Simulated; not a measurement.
# Zr2Cu: lattice vibrations and screening, part 4 of 4

Aim: for Zr2Cu, find the equilibrium cell, relax to small forces and stress, compute the phonons at Γ and, if it has a gap, its response to an electric field and read the electric field gradients at the nuclei.

DFT PBEsol, scalar-relativistic, plane waves, PAW.

## Step 6: Linear response at Γ

Input file input.yaml:

```yaml
crystal:
  lattice:
    - [-1.592594433, 1.592594433, 5.5374507501]
    - [1.592594433, -1.592594433, 5.5374507501]
    - [1.592594433, 1.592594433, -5.5374507501]
  atoms:
    - { symbol: Zr, position: [0.3466987987, 0.3466987987, 0.0] }
    - { symbol: Zr, position: [0.6533012013, 0.6533012013, 0.0] }
    - { symbol: Cu, position: [0.0, 0.0, 0.0] }
basis:
  ecutwfc: 420
kpoints:
  mp_grid: { grid: [18, 18, 18] }
hamiltonian:
  xc: pbesol
scf:
  occupations: { method: fermi_dirac, width: 0.15 }
output:
  eigenvalues: true
phonons:
  method: dfpt
  eigenvectors: true
```

Started as:

```bash
> dft run input.yaml --threads 1 --pin off --max-ram 2560MiB --backend cpu --events-out ev --progress --plain --runs-dir out
```

The log of the run:

```text
Warning: RAYON_NUM_THREADS=1 ignored (pool sized by the plan → 1); use --threads N
band count auto-derived: 27 (N_el = 43.0; filled up to band 22; 26 by the electrons, moments and atoms)
zone centre: on kpoints.mp_grid the ground state, and the responses unless they are solved on pairs of k-points, stand on 865 of the mesh's 5832 k-points, reduced under 4 symmetry operations, with k and −k counted as one. Each operation leaves every solved displacement unchanged or reverses it
Engine: dft, x86_64-unknown-linux-gnu
Pseudopotentials: kind: paw
Pseudopotential: Zr, paw, valence charge 12, recommended cutoff 420 eV (normal), Zr.paw
Pseudopotential: Cu, paw, valence charge 19, recommended cutoff 420 eV (normal), Cu.paw
Functional definition: PBEsol
  exchange = pbesol_x
  correlation = pbesol_c
Crystal: 3 atoms, lattice volume = 56.180 Å³
Basis set: ecut = 420 eV, 1103 PW (Γ), exchange–correlation on 80×80×80 points (8 copies of the dense FFT grid, shifted against one another)
Bands: 27, of which v1, the nominal top of the filled ones, is band 22 counted from 1 (21 counted from 0)
Symmetry: 16 space group operations
k-points: 865 of 5832 (irreducible under 4 space group operations, time reversal used)
Non-local potential: Zr, projectors of the file, l = 0: 3, l = 1: 2, l = 2: 2, l = 3: 2
Non-local potential: Cu, projectors of the file, l = 0: 3, l = 1: 2, l = 2: 3, l = 3: 1
PAW form: soft (Blöchl's): semilocal exchange-correlation on the pseudo side does not see the compensation charge
PAW frozen core: Zr, regenerated for the run's functional, and the local potential with it (the file was generated under x = pbe(κ = 0.804, μ = 0.2195149727645171), c = pbe(β = 0.06672455060314922))
PAW frozen core: Cu, regenerated for the run's functional, and the local potential with it (the file was generated under x = pbe(κ = 0.804, μ = 0.2195149727645171), c = pbe(β = 0.06672455060314922))
PAW one-centre angular grid: Zr, 590 points (default); XC on 64 Gauss nodes
PAW one-centre angular grid: Cu, 590 points (default); XC on 64 Gauss nodes
Initial density: superposition of atomic densities (neutral atoms: chi_scale 0, normalization atom), corrected by the library's trained network
Initial wavefunctions: pseudopotential atomic-orbital guess
Functional: x = pbesol(κ = 0.804, μ = 0.12345679012345678), c = pbesol(β = 0.046)
SCF iter   1: F=—  HF=-14846.536627 eV  |F-HF|=—  |Δ(HF+E_count)|=         —  Δρ=1.24e-2  dr2=6.81e-2  ethr=1.77e-3  ⟨swp⟩=4.0  Hψ=80357  notcnv=0
preconditioner: auto → Kerker (q_TF=auto, 2.609 Å⁻¹)  [metal: Δε(μ)=0.013 eV  Ē_g=13.875 eV  σ=0.150 eV  W_gap=0.02  n_scr=20 (ndim 8)  ℏωp=27.6 eV  f_vac=0.000  D(μ)=2.01/eV (n_scr^D=12)]
SCF iter   2: F=—  HF=-14846.529528 eV  |F-HF|=—  |Δ(HF+E_count)|=   7.10e-3  Δρ=2.77e-3  dr2=5.36e-3  ethr=1.58e-4  ⟨swp⟩=2.0  Hψ=34035  notcnv=0
SCF iter   3: F=—  HF=-14846.528874 eV  |F-HF|=—  |Δ(HF+E_count)|=   6.54e-4  Δρ=1.96e-3  dr2=3.04e-3  ethr=1.25e-5  ⟨swp⟩=2.0  Hψ=36146  notcnv=0
SCF iter   4: F=—  HF=-14846.528559 eV  |F-HF|=—  |Δ(HF+E_count)|=   3.15e-4  Δρ=2.86e-4  dr2=6.93e-5  ethr=7.07e-6  ⟨swp⟩=2.0  Hψ=27360  notcnv=0
SCF iter   5: F=—  HF=-14846.528552 eV  |F-HF|=—  |Δ(HF+E_count)|=   6.58e-6  Δρ=8.89e-5  dr2=4.10e-6  ethr=1.61e-7  ⟨swp⟩=2.0  Hψ=32962  notcnv=0
SCF iter   6: F=—  HF=-14846.528549 eV  |F-HF|=—  |Δ(HF+E_count)|=   3.21e-6  Δρ=1.95e-5  dr2=2.31e-7  ethr=9.54e-9  ⟨swp⟩=2.0  Hψ=30813  notcnv=0
SCF iter   7: F=—  HF=-14846.528549 eV  |F-HF|=—  |Δ(HF+E_count)|=   4.12e-8  Δρ=6.76e-6  dr2=2.08e-8  ethr=5.37e-10  ⟨swp⟩=2.0  Hψ=41596  notcnv=0
SCF iter   8: F=—  HF=-14846.528549 eV  |F-HF|=—  |Δ(HF+E_count)|=  1.02e-10  Δρ=1.43e-6  dr2=1.15e-9  ethr=4.84e-11  ⟨swp⟩=2.1  Hψ=30828  notcnv=0
SCF iter   9: F=—  HF=-14846.528549 eV  |F-HF|=—  |Δ(HF+E_count)|=  2.00e-10  Δρ=1.86e-7  dr2=2.29e-11  ethr=2.67e-12  ⟨swp⟩=2.1  Hψ=32050  notcnv=0
SCF iter  10: F=-14846.528549 eV  HF=-14846.528549 eV  |F-HF|=1.82e-12  |Δ(HF+E_count)|=  1.82e-12  Δρ=2.88e-8  dr2=3.34e-13  ethr=1.00e-12  ⟨swp⟩=5.0  Hψ=98533  notcnv=0
SCF 1 converged in 10 iterations: F = -14846.528549 eV  dr2 = 3.34e-13
DFPT response loops at Γ: preconditioner auto → Kerker (q_TF=auto, 2.609 Å⁻¹) (partly filled bands, converged f_vac=0.000); β = 1.00, the filter's whole step (`scf.mixing.beta` (0.50) is not read by the response loops under this deck's `scf.mixing.preconditioner`; to damp them name `kerker` or `kerker_dos`, under which they read `scf.mixing.beta`, and type it under 1.00, their step now; both keys bind the ground state too); Broyden in place of MSR1
the response loops of the zone centre start from zero, take more passes and end by a threshold: the memory limit or budget leaves too little room for the subspace of the ground state's own states beside the solves, or none could be made (phonons.method)
SCF converged after 10 iterations
Free energy (F): -14846.528549 eV
Harris-Foulkes:  -14846.528549 eV  (|F-HF|=1.82e-12)
Internal energy: -14846.368067 eV  (E = F + TS)
E sigma→0 (E₀):  -14846.448308 eV
Entropy (-TS):   -0.160482 eV (-53.494 meV/atom)
Fermi energy:    15.075774 eV
--- Per-component energies (eV) ---
  E_band       = -564.579251
  E_kinetic    = 967.500991
  E_local      = -6384.232878  (includes V_loc(G=0)·N_el)
  E_nonlocal   = 551.158984
  E_hartree    = 2702.466664
  E_xc         = -410.722891
  E_vxc        = -497.092573  (∫ρ·V_xc dr)
  E_paw        = -7423.355897  (= ΣΔE_a)
  E_vpaw       = -606.847411  (= ΣTr[D̂ρ^β])
  E_aug_tail   = 0.000304  (compensation charges beyond the density's cutoff)
  E_ewald      = -4849.720988
  E_core_change = 0.537643  (= ΣΔE_core)
  E_smearing   = -0.160482  (= −TS)
  E_closure    = -0.000000  (closes the sum)
  Σ components = -14846.528549   (vs F -14846.528549, Δ=0.00e0)
--- Band table (eV; the first three rows and the last of 865) ---
  k-point 0: bands = ["-97.6834", "-55.2146", "-55.2146", "-55.1536", "-33.5378", "-33.3908", "-11.9322", "-11.3863", "-11.3863", "-11.2081", "-11.1599", "-11.1599", "8.2066", "11.1584", "11.2853", "11.8611", "11.9084", "11.9084", "12.0218", "13.3161", "14.7944", "15.4278", "17.1253", "17.1253", "17.1719", "17.8646", "17.8646"]
  k-point 1: bands = ["-97.6834", "-55.2147", "-55.2147", "-55.1535", "-33.5327", "-33.3897", "-11.9246", "-11.4139", "-11.4040", "-11.1920", "-11.1825", "-11.1730", "8.3267", "11.1805", "11.3192", "11.7839", "11.8857", "12.0021", "12.1058", "13.4117", "14.7121", "15.4469", "16.7755", "16.9430", "17.0579", "17.8443", "18.0469"]
  k-point 2: bands = ["-97.6834", "-55.2150", "-55.2150", "-55.1535", "-33.5179", "-33.3865", "-11.9039", "-11.4720", "-11.4544", "-11.2451", "-11.2104", "-11.1663", "8.6733", "11.2460", "11.4118", "11.7401", "11.8310", "11.9405", "12.4865", "13.6701", "14.4698", "15.4832", "16.4036", "16.6053", "16.8936", "17.7351", "17.8107"]
  k-point 864: bands = ["-97.6834", "-55.2146", "-55.2146", "-55.1536", "-33.5249", "-33.4041", "-11.7630", "-11.3987", "-11.3987", "-11.3916", "-11.1469", "-11.1469", "9.2119", "10.5543", "11.0230", "11.0330", "11.9113", "11.9113", "12.0254", "13.7084", "14.1808", "15.2014", "16.1715", "16.1715", "17.9852", "18.7042", "19.8906"]
--- Phonons (Γ-DFPT): 4 representative perturbations + reference, on 865 of 5832 k-points (Σ response iterations 29) ---
  k mesh reduced under 4 symmetry operations, with k and −k counted as one. Each operation leaves every solved displacement unchanged or reverses it
  ASR residual: 6.547e-4 → 0.000e0 eV/Å²; symmetrization residual: 3.059e-5 eV/Å²
  ASR residual per site (eV/Å²): 6.55e-4 6.55e-4 3.21e-4
  Γ frequencies (cm⁻¹): 0.00 0.00 0.00 134.14 145.45 145.45 150.53 150.53 209.50
  non-analytic LO–TO correction: not included (Born effective charges unavailable; polar crystals: no LO–TO splitting at Γ)
```

It took 22 min on 1 thread of Intel Xeon 6975P-C (Granite Rapids), shared host; peak memory 1.8 GiB.

The optical modes at Γ, the three translations left out (i: imaginary):

```csv
cm⁻¹,THz,modes
134,4.02,1
145,4.36,2
151,4.51,2
210,6.28,1
```

Displacements in the lowest optical mode (134 cm⁻¹), eigenvector over the root of the mass, scaled so that the longest move is 1.

```csv
atom,x,y,z
Zr1,0.00,0.00,-0.35
Zr2,0.00,0.00,-0.35
Cu3,0.00,0.00,1.00
```

Displacements in the highest mode (210 cm⁻¹), eigenvector over the root of the mass, scaled so that the longest move is 1.

| atom | x | y | z |
| --- | --- | --- | --- |
| Zr1 | 0.00 | 0.00 | -1.00 |
| Zr2 | 0.00 | 0.00 | 1.00 |
| Cu3 | 0.00 | 0.00 | 0.00 |

## Step 7: Field gradients

Edit input.yaml of step 6 so:

```diff
@@ -18,5 +18,11 @@
 output:
+  forces: true
+  stress: true
   eigenvalues: true
-phonons:
-  method: dfpt
-  eigenvectors: true
+  efg: {}
+checkpoint:
+  read: start.run
+  write: ck
+  compress: false
+  write_wavefunctions: false
+  write_every: 100000
```

Started as:

```bash
> dft run input.yaml --threads 1 --pin off --max-ram 2560MiB --backend cpu --events-out ev --progress --plain --runs-dir out
```

The log of the run, cut to the lines that bear on the results:

```text
Warning: RAYON_NUM_THREADS=1 ignored (pool sized by the plan → 1); use --threads N
[...]
band count auto-derived: 27 (N_el = 43.0; filled up to band 22; 26 by the electrons, moments and atoms)
Zr: output.efg is read without spin–orbit coupling, which moves field gradients at and beside such atoms by some per cent and up to a factor of two; PAW files take it under magnetization.noncollinear and magnetization.spin_orbit
[...]
[... 1 set-up line as earlier in the session ...]
[...]
  atom   1  Zr V_zz =    -0.359870   η = 0.0000   by run symmetry: allowed
            electrostatic potential = -5929.234357 V   contact ρ = none
  atom   2  Zr V_zz =    -0.359870   η = 0.0000   by run symmetry: allowed
            electrostatic potential = -5929.234357 V   contact ρ = none
  atom   3  Cu V_zz =    -2.688927   η = 0.0000   by run symmetry: allowed
            electrostatic potential = -3761.020177 V   contact ρ = none
--- Band table (eV; the first three rows and the last of 480) ---
[... band rows left out ...]
[...]
```

Run time: 18 s. Hardware: 1 thread of Intel Xeon 6975P-C (Granite Rapids), shared host; peak memory 0.84 GiB.

Field gradients at the distinct sites:

```csv
atom,V_zz (10²¹ V/m²),η
Zr1,-0.360,0.00
Cu3,-2.69,0.00
```

## Step 8: Summary of results

The summary covers parts 1 to 4. Changes of volume or cell count from the first structure of part 1.

| quantity | value |
| --- | --- |
| relaxed cell (conventional) | a = 3.185 Å, b = 3.185 Å, c = 11.075 Å, α = 90.00°, β = 90.00°, γ = 90.00° |
| space group (0.01 Å) | I4/mmm (No. 139) |
| volume | 18.73 Å³/atom |
| formation energy (elements from runs with the same settings, not shown) | -0.14 eV/atom |
| optical modes at Γ | 134 to 210 cm⁻¹ |
| largest V_zz, in size | 2.69 ×10²¹ V/m² at Cu |

In words: The relaxed volume is 3.1 % smaller than at the start. That is more than thermal expansion of the reported cell explains. All optical modes at Γ are real, so no distortion that keeps the cell lowers the energy to second order; that says nothing of other wave vectors. The largest field gradient is at Cu3 (-2.69 ×10²¹ V/m²); where the nucleus has a quadrupole moment, the product sets the coupling seen in NMR or NQR. η is zero at all sites: each lies on an axis of threefold or higher symmetry, or has no gradient. Spin-orbit coupling is left out, which matters for gradients at heavy nuclei. For a metal these values are sensitive to the k mesh.
